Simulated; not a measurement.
Space group I4/mmm (No. 139). a = 3.749 Å, b = 3.749 Å, c = 10.945 Å, α = 90.00°, β = 90.00°, γ = 90.00°
```json
{"atom": "Hg", "site": "4e", "symmetry": "4mm", "x": "0.0000", "y": "0.0000", "z": "0.1165"}
{"atom": "F", "site": "4e", "symmetry": "4mm", "x": "0.0000", "y": "0.0000", "z": "0.3134"}
```

Equation of state of this HgF structure (not necessarily the ground state), with shape and atoms relaxed at each volume where symmetry leaves them free. Level of theory: DFT PBE+D3(BJ), scalar-relativistic, plane waves, PAW.

Settings: cutoff 420 eV, Γ-centred mesh 10×10×10 on the computed 4-atom cell, Gaussian smearing of 0.02 eV; no spin polarisation.

| V (Å³/atom) | E − E(largest V) (meV/atom) | P (GPa) | gap on mesh (eV) |
| --- | --- | --- | --- |
| 16.925 | 21.64 | 5.66 | 0.94 |
| 17.502 | 4.93 | 3.75 | 1.17 |
| 18.079 | -5.60 | 2.22 | 1.39 |
| 18.656 | -11.21 | 0.99 | 1.57 |
| 19.233 | -12.92 | 0.02 | 1.73 |
| 19.810 | -11.53 | -0.80 | 1.88 |
| 20.387 | -7.78 | -1.37 | 2.03 |
| 21.157 | 0.00 | -1.89 | 2.22 |

Question: Fit a third-order Birch–Murnaghan equation to E(V).

Answer: V0 = 19.24 Å³/atom, B0 = 28 GPa, B0' = 7.1.

Spin-orbit coupling is left out, which matters for the bands of heavy elements.

Wall time of the runs with 4 atoms in the input, where recorded: PBE+D3(BJ) fixed-volume relaxation (7 runs), 60 s to 1.8 min each; PBE+D3(BJ) cell relaxation, 93 s. They ran on one thread of Arm Neoverse V1. This isn't a like-for-like benchmark. The hosts were shared, so the times are rough. The program was a development build.
